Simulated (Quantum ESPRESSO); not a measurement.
SnAs: equation of state with PBEsol

Crystal: SnAs.

```
Sn As
1.0
     0.00000    2.84050    2.84050
     2.84050    0.00000    2.84050
     2.84050    2.84050    0.00000
Sn As
1 1
Direct
  0.00000 0.00000 0.00000
  0.50000 0.50000 0.50000
```

* Program: Quantum ESPRESSO 7.5
* Task: equation of state
* Functional: PBEsol
* Potentials or basis: PseudoDojo 0.4.1 SR PBEsol standard
* Cutoff: 1143 eV
* Density cutoff: 4572 eV
* k mesh: 8 × 8 × 8
* Occupations: fermi-dirac, width 0.05 eV
* Spin: no spin polarisation

* Equilibrium volume: 23.38 Å³/atom
* Bulk modulus: 71 GPa
* Pressure derivative of the bulk modulus: 4.6

Energy against volume, from the lowest point:
```tsv
volume (Å³/atom)	energy (meV/atom)
21.543	37.59
22.002	20.37
22.460	8.78
22.918	2.17
23.377	0.00
23.835	1.85
24.294	7.34
```

All runs of the series together: 4.7 min on 1 thread of Arm Neoverse V1 (shared host).

Zero-point motion and thermal expansion aren't in these numbers.
